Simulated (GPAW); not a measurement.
TiMo:

```
CELL_PARAMETERS angstrom
1.59357 -2.36042 0.00000
1.59357 2.36042 0.00000
0.00000 0.00000 4.25072
ATOMIC_POSITIONS crystal
Mo 0.00000 0.00000 0.00000
Ti 0.50000 0.50000 0.50000
```

The cell comes from a database or a generator and needn't be the stable form of this composition.

Base run:

```yaml
Program: GPAW 26.7.0
Functional: PBEsol
Potentials_or_basis: PAW data sets generated in the run's folder for this functional
Cutoff: 600 eV
Basis: pw
k_mesh: 8 × 8 × 5
Occupations: fermi-dirac, width 0.05 eV
Spin: no spin polarisation
```

Its results: pressure -7.0 GPa.

Question: The run is repeated on the same cell with these changes: functional from PBEsol to LDA; potentials or basis from PAW data sets generated in the run's folder for this functional to the program's PAW data sets (release 1.2.1) made for this functional. What comes out?

Answer: Pressure -12.0 GPa.

Wall-clock times with 2 atoms in the input: LDA band structure, 44 s; PBEsol band structure, 45 s. They ran on one thread of Intel Xeon Platinum 8488C (Sapphire Rapids). Each time covers all that its run computed. The hosts were shared, so the times are rough.
